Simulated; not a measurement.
Input for the program (plane-wave DFT), NbRu:

```yaml
crystal:
  lattice:
    - [2.328933252, -1.637125, 0.0]
    - [2.328933252, 1.637125, 0.0]
    - [-0.0144865691, 0.0, 4.2370870204]
  atoms:
    - { symbol: Nb, position: [0.0, 0.0, 0.0] }
    - { symbol: Ru, position: [0.5, 0.5, 0.5] }
basis:
  ecutwfc: 420
kpoints:
  mp_grid: { grid: [2, 1, 2] }
hamiltonian:
  xc: pbe
scf:
  occupations: { method: gaussian, width: 0.1 }
output:
  forces: true
  stress: true
  eigenvalues: true
```

Command:

```bash
dft run input.yaml --threads 1 --pin off --max-ram 1331MiB --backend cpu --events-out ev --progress --plain --runs-dir out
```

From the log (HF is the Harris–Foulkes energy, dr2 the density residual in eV):

```text
Warning: crystal.symmetry: narrowed to the stabiliser of the k-point mesh — unitary ops 4 → 2; excluded 2 operations that carry a point of the 2×1×2 mesh (shift [0, 0, 0]) off the mesh (the run samples exactly the mesh kpoints.mp_grid names, as under crystal.symmetry.detect: false, and its converged state has the mesh's symmetry, not the crystal's …
Pseudopotential: Nb, paw, valence charge 13, recommended cutoff 420 eV (normal)
Pseudopotential: Ru, paw, valence charge 16, recommended cutoff 420 eV (normal)
Crystal: 2 atoms, lattice volume = 32.310 Å³
Basis set: ecut = 420 eV, 625 PW (Γ), exchange–correlation on 40×40×60 points (8 copies of the dense FFT grid, shifted against one another)
Bands: 19, of which v1, the nominal top of the filled ones, is band 15 counted from 1 (14 counted from 0)
Symmetry: 2 space group operations
k-points: 4
Initial density: superposition of atomic densities, corrected by the library's trained network
SCF iter   1: HF=-10430.829401 eV  Δρ=8.75e-2  dr2=1.26e0
SCF iter   2: HF=-10430.666293 eV  Δρ=5.49e-2  dr2=6.27e-1
SCF iter   3: HF=-10430.573109 eV  Δρ=2.23e-2  dr2=6.60e-2
SCF iter   4: HF=-10430.572850 eV  Δρ=2.61e-2  dr2=1.02e-1
   ...
SCF iter   7: HF=-10430.562330 eV  Δρ=3.60e-4  dr2=7.13e-5
SCF iter   8: HF=-10430.562334 eV  Δρ=8.14e-5  dr2=2.07e-6
SCF iter   9: F=-10430.562334 eV  HF=-10430.562334 eV  Δρ=2.22e-5  dr2=9.24e-8
SCF 1 converged in 9 iterations: F = -10430.562334 eV  dr2 = 9.24e-8
SCF converged after 9 iterations
Free energy (F): -10430.562334 eV
E sigma→0 (E₀):  -10430.540483 eV
Entropy (-TS):   -0.043701 eV (-21.851 meV/atom)
Fermi energy:    19.978489 eV
--- Forces (eV/Å), atoms counted from 1 ---
  atom   1  Nb     0.00000000     0.00000000     0.00000000
  atom   2  Ru     0.00000000     0.00000000     0.00000000
--- Stress (GPa, compression-positive) ---
       -2.670578      10.645191       0.353000
       10.645203      10.947925       0.074897
        0.353001       0.074890      39.221735
  P = ⅓ Tr σ = 15.8330 GPa (158.330 kbar)
```

These settings were drawn at random to show what each does; none of the numbers is a converged property of the crystal.

Cost: of two timed runs behind this (PBE single point; inputs of 2 atoms), the shorter took 1.4 s of wall time and the longer 3 s, on one thread (processor not recorded). The program was a development build.
